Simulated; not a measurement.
## Replacing Ca by Sr in CaMg2Bi2

```yaml
crystal:
  lattice:
    - [2.34646, 4.06419, 0.00000]
    - [-2.34646, 4.06419, 0.00000]
    - [0.00000, 0.00000, 7.61981]
  atoms:
    - { symbol: Mg, position: [0.33330, 0.33340, 0.62990] }
    - { symbol: Mg, position: [0.66670, 0.66660, 0.37010] }
    - { symbol: Bi, position: [0.33330, 0.33340, 0.24220] }
    - { symbol: Bi, position: [0.66670, 0.66660, 0.75780] }
    - { symbol: Ca, position: [0.00000, 0.00000, 0.00000] }
```

Computed with plane-wave PAW DFT: r2SCAN, 500 eV cutoff, 6×6×4 Γ-centred mesh, fermi-dirac occupations of width 0.100 eV. Spin: none. Single points at fixed atoms.

Now every Ca is replaced by Sr on the same fractional sites, and the cell goes from 29.07 to 31.91 Å³ an atom (a = 4.841 Å, b = 4.841 Å, c = 7.860 Å, α = 90.00°, β = 90.00°, γ = 60.00°; 6×6×4 Γ-centred mesh, methfessel-paxton occupations of width 0.297 eV).

How do gap, charges, pressure and binding respond?

The runs give:

| quantity | CaMg2Bi2 | SrMg$_{2}$Bi$_{2}$ |
| --- | --- | --- |
| gap on the mesh (eV) | 1.07 | 1.04 |
| pressure (GPa) | 1.6 | -0.1 |
| formation energy (eV/atom) | -0.698 | -0.749 |

Mean Bader charges in e: Ca +1.42 becomes Sr +1.41; Mg +1.53 → +1.51, Bi -2.25 → -2.22. Sr is about as electronegative as Ca (Pauling 0.95 against 1.00), and the charges barely move. The gap on the mesh goes from 1.07 to 1.04 eV.

Origins: CaMg2Bi2, a database entry at a slightly scaled volume; SrMg2Bi2, a known structure type with other elements put in, at an estimated volume. An invented cell need not be a known compound.

Caveats: atoms and cells are not relaxed; wide smearing; no spin-orbit coupling, which can shift gaps by tenths of an eV; pressure is positive in compression; a dash marks a value that doesn't apply or isn't given.

Timing: of two timed runs behind this (inputs of 5 atoms), the shorter needed 52 s of wall time and the longer 79 s, on one thread (processor not recorded). The program was a development build.
